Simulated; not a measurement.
AlGaN₂: pressure against volume

AlGaN₂, P-4m2, a = 3.168 Å, c = 4.463 Å. The structure is a Materials Project entry; whether it is the stable form wasn't checked. The program: PBE, PAW, 420 eV, Γ-centred 8×8×6 mesh on 4 atoms, Gaussian smearing 0.02 eV; no spin polarisation. Shape and atoms are relaxed at each volume; pressure is positive in compression.

| V (Å³/atom) | P (GPa) |
| --- | --- |
| 9.856 | ? |
| 10.192 | 20.95 |
| 10.528 | 12.86 |
| 10.864 | 5.94 |
| 11.200 | 0.00 |
| 11.536 | -5.07 |
| 11.872 | -9.42 |
| 12.320 | -14.24 |

**Question.** Take V0 = 11.200 Å³/atom, fit the third-order Birch–Murnaghan form to the other rows, and predict the missing pressure.

**Answer.** With the Eulerian strain f = ½[(V0/V)^(2/3) − 1] and y = P/[3f(1 + 2f)^(5/2)], the form is the line y = B0 + 1.5 B0 (B0′ − 4) f. Rows (f, y): 0.03245, 183.9; 0.02106, 183.6; 0.01026, 183.4; -0.00976, 181.9; -0.01905, 181.6; -0.03078, 180.8. Means f = 0.0006967, y = 182.53; Σ(Δf)² = 0.003004, ΣΔfΔy = 0.1530; the slope is their ratio. y = 182.5 + 50.93 f GPa, so B0 = 182.5 GPa and B0′ = 4 + 2 × (50.93)/(3 × 182.5) = 4.19. At V = 9.856, f = 0.04448, y = 184.77 and P = 30.51 GPa. The run gave 30.39 GPa, so the fit is 0.12 GPa too high, a small miss on the scale of the series.

Wall-clock times with 4 atoms in the input, where recorded: PBE fixed-volume relaxation (7 runs), 8.5 to 16 s each; PBE cell relaxation, 29 s. They ran on one thread of Arm Neoverse V2. Each time covers all that its run computed. The hosts were shared, and the program was a development build.
